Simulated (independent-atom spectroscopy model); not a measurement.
InMo₃Se₃: photoelectron survey

Material: InMo₃Se₃, density 5.712 g/cm³ (from a DFT-relaxed cell). Peak areas are calculated for a homogeneous solid (computed cross sections, dipole angular factors, TPP-2M paths, tabulated binding energies of the elements, no chemical shifts). The TPP-2M gap parameter is set to 0, which shortens the paths if the solid is an insulator. Listed are full shells bound by more than 14 eV, with kinetic energy above 150 eV and area above 1 % of the strongest (a doublet is listed only if both partners pass the cuts on binding and kinetic energy, and then whole if its stronger partner passes 1 %); Auger lines and the 2s levels of N, O and F are left out, and shallow levels are bands in real solids.

Input settings:

```yaml
task: "xps"
elements: ["In", "Mo", "Se"]
counts: [1, 3, 3]
density: 5.712   # g/cm^3
photon_energy: 1486.7   # eV
source_analyser_angle: 90   # deg
valence_electrons: 39
tpp_gap_parameter: 0.0   # eV
```

Conditions: photon energy 1486.7 eV, 90° between source and analyser.

```
binding energy (eV)  assignment  relative intensity
               16.9    In 4d5/2                 8.7
               17.7    In 4d3/2                 6.1
               35.5    Mo 4p3/2                17.9
               37.6    Mo 4p1/2                 9.3
               54.6    Se 3d5/2                24.9
               55.5    Se 3d3/2                17.2
               63.2       Mo 4s                 9.6
               73.5       In 4p                16.7
              122.9       In 4s                 5.2
              160.7    Se 3p3/2                57.5
              166.5    Se 3p1/2                29.6
              227.9    Mo 3d5/2                95.0
              229.6       Se 3s                28.4
              231.1    Mo 3d3/2                65.7
              394.0    Mo 3p3/2               100.0
              411.6    Mo 3p1/2                50.2
              443.9    In 3d5/2                65.0
              451.4    In 3d3/2                44.8
              506.3       Mo 3s                39.1
              665.3    In 3p3/2                40.1
              703.2    In 3p1/2                19.0
              827.2       In 3s                13.2
```

**Question.** How do the shares of the listed intensity compare with the atomic fractions?

**Answer.** Mo: 50.7 % of the intensity, 42.9 % of the atoms; In: 28.7 % of the intensity, 14.3 % of the atoms; Se: 20.6 % of the intensity, 42.9 % of the atoms. Subshell cross sections and mean free paths differ from peak to peak.
